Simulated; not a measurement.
Band table of BeSO4

```
Be S O
1.0
    -2.24500    2.24500    3.45000
     2.24500   -2.24500    3.45000
     2.24500    2.24500   -3.45000
Be S O
1 1 4
Direct
  0.75000 0.25000 0.50000
  0.00000 0.00000 0.00000
  0.36400 0.00200 0.10600
  0.99800 0.10400 0.36200
  0.89600 0.25800 0.89400
  0.74200 0.63600 0.63800
```

Atom numbers follow the list: Be1, S2, O3, O4, O5, O6.

The geometry is COD entry 1528540, unchecked; take it as a test cell.

All numbers below come from an electronic-structure code, DFT, PBE, all-electron LAPW, scalar-relativistic.

The runs use a Γ-centred 7×7×8 k mesh, Fermi–Dirac smearing of 0.03 eV, basis error target 1 meV/atom, no spin polarisation; this mesh doesn't keep the crystal's whole symmetry, which leaves small spurious terms.

Path points, in fractions of the reciprocal vectors: Γ (0.000, 0.000, 0.000), X (0.000, 0.000, 0.500), P (0.250, 0.250, 0.250), N (0.000, 0.500, 0.000), M (0.500, 0.500, -0.500), S (0.356, 0.644, -0.356), S0 (-0.356, 0.356, 0.356). Levels in eV from the valence-band top; bands 11 to 29, counted from the lowest band of the run. The gap is 6.93 eV, indirect from M (0.5, 0.5, -0.5) to Γ.

```
# k(1/Å) point b11 b12 b13 b14 b15 b16 b17 b18 b19 b20 b21 b22 b23 b24 b25 b26 b27 b28 b29
0.000 Γ -18.43 -18.30 -18.30 -10.28 -6.96 -6.96 -6.42 -3.07 -2.54 -1.60 -1.60 -1.48 -1.13 -0.17 -0.17 6.93 8.23 9.15 9.15
0.124 - -18.44 -18.32 -18.30 -10.24 -6.99 -6.93 -6.39 -3.08 -2.52 -1.68 -1.62 -1.50 -1.09 -0.17 -0.16 7.02 8.26 9.13 9.16
0.247 - -18.46 -18.37 -18.30 -10.15 -7.06 -6.85 -6.32 -3.13 -2.48 -1.86 -1.69 -1.58 -1.00 -0.17 -0.16 7.25 8.36 9.07 9.21
0.371 - -18.50 -18.43 -18.30 -10.00 -7.15 -6.74 -6.22 -3.19 -2.41 -2.11 -1.84 -1.64 -0.88 -0.17 -0.15 7.57 8.49 9.00 9.32
0.495 - -18.55 -18.50 -18.30 -9.81 -7.25 -6.60 -6.11 -3.26 -2.40 -2.31 -2.05 -1.68 -0.74 -0.16 -0.15 7.89 8.59 8.96 9.51
0.618 - -18.63 -18.54 -18.30 -9.61 -7.36 -6.47 -6.00 -3.33 -2.61 -2.35 -2.21 -1.70 -0.61 -0.16 -0.16 8.13 8.67 8.97 9.76
0.742 - -18.70 -18.57 -18.31 -9.42 -7.46 -6.38 -5.89 -3.38 -2.81 -2.48 -2.28 -1.68 -0.48 -0.18 -0.16 8.28 8.73 9.02 9.93
0.866 - -18.75 -18.59 -18.31 -9.28 -7.53 -6.34 -5.79 -3.41 -2.98 -2.51 -2.36 -1.64 -0.38 -0.23 -0.15 8.34 8.81 9.05 9.95
0.990 X -18.76 -18.60 -18.31 -9.22 -7.56 -6.32 -5.75 -3.40 -3.06 -2.47 -2.45 -1.62 -0.31 -0.28 -0.15 8.36 8.85 9.06 9.93
1.046 - -18.76 -18.60 -18.31 -9.22 -7.56 -6.33 -5.76 -3.40 -3.06 -2.47 -2.44 -1.62 -0.31 -0.29 -0.15 8.36 8.84 9.07 9.92
1.103 - -18.76 -18.60 -18.31 -9.22 -7.55 -6.33 -5.79 -3.38 -3.07 -2.46 -2.42 -1.62 -0.33 -0.31 -0.14 8.35 8.82 9.09 9.88
1.160 - -18.76 -18.60 -18.32 -9.21 -7.53 -6.35 -5.82 -3.35 -3.08 -2.44 -2.39 -1.61 -0.35 -0.35 -0.13 8.34 8.79 9.12 9.82
1.217 - -18.76 -18.60 -18.32 -9.21 -7.51 -6.36 -5.87 -3.31 -3.09 -2.42 -2.35 -1.60 -0.38 -0.37 -0.12 8.33 8.76 9.15 9.77
1.274 - -18.76 -18.60 -18.32 -9.20 -7.50 -6.38 -5.91 -3.28 -3.10 -2.40 -2.32 -1.59 -0.42 -0.40 -0.11 8.32 8.74 9.18 9.72
1.331 - -18.76 -18.60 -18.32 -9.20 -7.48 -6.39 -5.95 -3.26 -3.11 -2.38 -2.29 -1.57 -0.45 -0.42 -0.11 8.32 8.72 9.20 9.68
1.388 - -18.76 -18.60 -18.32 -9.19 -7.47 -6.40 -5.97 -3.24 -3.11 -2.37 -2.28 -1.57 -0.47 -0.43 -0.11 8.31 8.71 9.21 9.65
1.445 P -18.76 -18.60 -18.32 -9.19 -7.46 -6.40 -5.98 -3.24 -3.11 -2.37 -2.27 -1.56 -0.48 -0.44 -0.11 8.31 8.71 9.21 9.64
1.532 - -18.76 -18.59 -18.32 -9.21 -7.45 -6.40 -5.99 -3.27 -3.08 -2.42 -2.20 -1.57 -0.54 -0.39 -0.11 8.31 8.70 9.21 9.65
1.620 - -18.77 -18.57 -18.32 -9.24 -7.39 -6.41 -6.01 -3.33 -3.03 -2.48 -2.11 -1.58 -0.61 -0.33 -0.11 8.31 8.70 9.19 9.68
1.707 - -18.78 -18.53 -18.32 -9.30 -7.32 -6.41 -6.04 -3.39 -3.00 -2.51 -2.03 -1.61 -0.67 -0.29 -0.11 8.30 8.69 9.19 9.70
1.795 - -18.79 -18.50 -18.32 -9.35 -7.23 -6.42 -6.08 -3.43 -2.97 -2.51 -1.98 -1.65 -0.70 -0.26 -0.12 8.29 8.67 9.20 9.71
1.882 - -18.80 -18.46 -18.32 -9.41 -7.13 -6.43 -6.13 -3.45 -2.94 -2.51 -1.97 -1.69 -0.71 -0.24 -0.13 8.28 8.65 9.25 9.70
1.970 - -18.80 -18.43 -18.32 -9.46 -7.04 -6.44 -6.18 -3.46 -2.92 -2.51 -1.98 -1.72 -0.69 -0.25 -0.13 8.26 8.64 9.31 9.67
2.057 - -18.81 -18.40 -18.33 -9.49 -6.98 -6.45 -6.22 -3.46 -2.89 -2.51 -2.00 -1.74 -0.68 -0.26 -0.13 8.25 8.63 9.38 9.63
2.144 N -18.81 -18.39 -18.33 -9.50 -6.96 -6.45 -6.23 -3.46 -2.88 -2.52 -2.01 -1.74 -0.67 -0.26 -0.12 8.24 8.62 9.41 9.61
2.249 - -18.79 -18.39 -18.33 -9.53 -6.96 -6.50 -6.22 -3.41 -2.88 -2.50 -2.01 -1.72 -0.69 -0.26 -0.12 8.22 8.62 9.36 9.59
2.353 - -18.75 -18.38 -18.33 -9.62 -6.95 -6.59 -6.21 -3.28 -2.86 -2.46 -2.00 -1.68 -0.74 -0.25 -0.12 8.12 8.61 9.25 9.52
2.458 - -18.68 -18.38 -18.32 -9.75 -6.95 -6.70 -6.23 -3.17 -2.71 -2.46 -1.93 -1.63 -0.81 -0.23 -0.12 7.95 8.60 9.11 9.42
2.562 - -18.60 -18.36 -18.31 -9.90 -6.95 -6.79 -6.27 -3.13 -2.49 -2.43 -1.83 -1.59 -0.89 -0.21 -0.12 7.70 8.56 9.02 9.32
2.666 - -18.53 -18.35 -18.31 -10.05 -6.95 -6.87 -6.33 -3.10 -2.51 -2.12 -1.74 -1.55 -0.98 -0.19 -0.13 7.42 8.46 9.02 9.24
2.771 - -18.47 -18.33 -18.30 -10.17 -6.95 -6.92 -6.38 -3.09 -2.53 -1.85 -1.66 -1.53 -1.05 -0.18 -0.15 7.17 8.34 9.08 9.19
2.875 - -18.44 -18.31 -18.30 -10.25 -6.95 -6.95 -6.41 -3.07 -2.53 -1.66 -1.62 -1.50 -1.11 -0.17 -0.16 7.00 8.26 9.13 9.16
2.979 Γ -18.43 -18.30 -18.30 -10.28 -6.96 -6.96 -6.42 -3.07 -2.54 -1.60 -1.60 -1.48 -1.13 -0.17 -0.17 6.93 8.23 9.15 9.15
3.093 - -18.45 -18.30 -18.30 -10.23 -6.93 -6.93 -6.44 -3.06 -2.56 -1.64 -1.64 -1.54 -1.12 -0.16 -0.16 7.02 8.28 9.14 9.14
3.207 - -18.51 -18.31 -18.31 -10.10 -6.86 -6.86 -6.48 -3.03 -2.62 -1.74 -1.74 -1.72 -1.10 -0.15 -0.15 7.26 8.42 9.09 9.09
3.321 - -18.61 -18.32 -18.32 -9.89 -6.74 -6.74 -6.56 -2.98 -2.71 -1.96 -1.90 -1.90 -1.09 -0.13 -0.13 7.62 8.64 9.03 9.03
3.435 - -18.72 -18.33 -18.33 -9.63 -6.67 -6.59 -6.59 -2.92 -2.82 -2.23 -2.10 -2.10 -1.09 -0.10 -0.10 8.05 8.91 8.96 8.96
3.548 - -18.83 -18.35 -18.35 -9.34 -6.81 -6.43 -6.43 -2.93 -2.84 -2.48 -2.32 -2.32 -1.10 -0.06 -0.06 8.48 8.89 8.89 9.20
3.662 - -18.93 -18.36 -18.36 -9.05 -6.97 -6.28 -6.28 -3.01 -2.80 -2.66 -2.52 -2.52 -1.13 -0.03 -0.03 8.83 8.84 8.84 9.46
3.776 - -18.99 -18.36 -18.36 -8.82 -7.11 -6.17 -6.17 -3.05 -2.88 -2.67 -2.66 -2.66 -1.15 -0.01 -0.01 8.80 8.80 9.05 9.64
3.890 M -19.01 -18.37 -18.37 -8.73 -7.18 -6.13 -6.13 -3.07 -2.92 -2.72 -2.72 -2.66 -1.16 0.00 0.00 8.79 8.79 9.13 9.70
3.940 - -19.01 -18.37 -18.37 -8.74 -7.18 -6.13 -6.12 -3.09 -2.94 -2.75 -2.68 -2.60 -1.16 0.00 0.00 8.79 8.79 9.13 9.71
3.991 - -19.01 -18.37 -18.37 -8.74 -7.18 -6.14 -6.12 -3.16 -2.94 -2.80 -2.62 -2.51 -1.15 -0.01 -0.01 8.76 8.78 9.14 9.72
4.041 - -19.00 -18.38 -18.36 -8.76 -7.18 -6.16 -6.10 -3.24 -2.94 -2.84 -2.56 -2.40 -1.14 -0.03 -0.01 8.73 8.77 9.16 9.75
4.092 - -19.00 -18.38 -18.36 -8.78 -7.19 -6.19 -6.09 -3.32 -2.94 -2.85 -2.51 -2.28 -1.12 -0.04 -0.02 8.69 8.75 9.18 9.79
4.142 - -18.99 -18.39 -18.36 -8.81 -7.19 -6.22 -6.07 -3.40 -2.96 -2.84 -2.45 -2.16 -1.10 -0.07 -0.04 8.64 8.74 9.20 9.83
4.192 - -18.97 -18.40 -18.36 -8.85 -7.18 -6.26 -6.05 -3.46 -2.98 -2.80 -2.40 -2.04 -1.07 -0.10 -0.05 8.59 8.72 9.22 9.88
4.243 - -18.96 -18.41 -18.35 -8.90 -7.17 -6.31 -6.04 -3.51 -3.00 -2.75 -2.35 -1.94 -1.03 -0.13 -0.07 8.53 8.70 9.23 9.92
4.293 S -18.94 -18.42 -18.35 -8.95 -7.16 -6.35 -6.02 -3.54 -3.01 -2.70 -2.31 -1.84 -1.00 -0.17 -0.08 8.48 8.68 9.24 9.97
4.429 - -18.90 -18.42 -18.34 -9.10 -7.10 -6.44 -6.03 -3.55 -3.00 -2.59 -2.27 -1.73 -0.91 -0.22 -0.11 8.42 8.64 9.25 9.95
4.565 - -18.85 -18.41 -18.33 -9.29 -7.01 -6.50 -6.09 -3.51 -2.96 -2.47 -2.25 -1.66 -0.80 -0.24 -0.14 8.35 8.60 9.30 9.84
4.701 - -18.82 -18.40 -18.33 -9.44 -6.96 -6.49 -6.18 -3.48 -2.90 -2.48 -2.11 -1.69 -0.71 -0.25 -0.14 8.28 8.61 9.36 9.69
4.837 - -18.81 -18.39 -18.33 -9.50 -6.96 -6.45 -6.23 -3.46 -2.88 -2.52 -2.01 -1.74 -0.67 -0.26 -0.12 8.24 8.62 9.41 9.61
4.972 - -18.82 -18.40 -18.33 -9.44 -6.96 -6.49 -6.18 -3.48 -2.90 -2.48 -2.11 -1.69 -0.71 -0.25 -0.14 8.28 8.61 9.36 9.69
5.108 - -18.85 -18.41 -18.33 -9.29 -7.01 -6.50 -6.09 -3.51 -2.96 -2.47 -2.25 -1.66 -0.80 -0.24 -0.14 8.35 8.60 9.30 9.84
5.244 - -18.90 -18.42 -18.34 -9.10 -7.10 -6.44 -6.03 -3.55 -3.00 -2.59 -2.27 -1.73 -0.91 -0.22 -0.11 8.42 8.64 9.25 9.95
5.380 S0 -18.94 -18.42 -18.35 -8.95 -7.16 -6.35 -6.02 -3.54 -3.01 -2.70 -2.31 -1.84 -1.00 -0.17 -0.08 8.48 8.68 9.24 9.97
5.504 - -18.88 -18.43 -18.34 -9.13 -7.12 -6.48 -6.00 -3.56 -3.00 -2.54 -2.20 -1.70 -0.88 -0.26 -0.12 8.37 8.63 9.24 10.02
5.629 - -18.81 -18.44 -18.33 -9.35 -7.08 -6.61 -6.01 -3.50 -2.90 -2.38 -2.12 -1.67 -0.77 -0.31 -0.15 8.28 8.56 9.20 9.97
5.753 - -18.72 -18.43 -18.32 -9.58 -7.04 -6.73 -6.05 -3.40 -2.73 -2.27 -2.03 -1.69 -0.75 -0.30 -0.17 8.16 8.49 9.12 9.79
5.878 - -18.62 -18.41 -18.31 -9.80 -7.02 -6.83 -6.12 -3.29 -2.48 -2.28 -1.89 -1.69 -0.81 -0.25 -0.16 7.91 8.49 9.02 9.56
6.002 - -18.54 -18.39 -18.30 -9.99 -6.99 -6.90 -6.22 -3.20 -2.40 -2.15 -1.73 -1.67 -0.90 -0.22 -0.14 7.58 8.46 8.98 9.38
6.127 - -18.47 -18.35 -18.30 -10.15 -6.98 -6.94 -6.31 -3.13 -2.47 -1.89 -1.64 -1.60 -1.00 -0.19 -0.14 7.25 8.36 9.03 9.25
6.251 - -18.44 -18.32 -18.30 -10.24 -6.96 -6.95 -6.39 -3.08 -2.52 -1.68 -1.61 -1.51 -1.09 -0.17 -0.16 7.02 8.26 9.12 9.18
6.376 Γ -18.43 -18.30 -18.30 -10.28 -6.96 -6.96 -6.42 -3.07 -2.54 -1.60 -1.60 -1.48 -1.13 -0.17 -0.17 6.93 8.23 9.15 9.15
```

Cost: the run behind this (6 atoms in its input) took 7.9 min (wall time) on 2 threads (processor not recorded). The program was a development build.
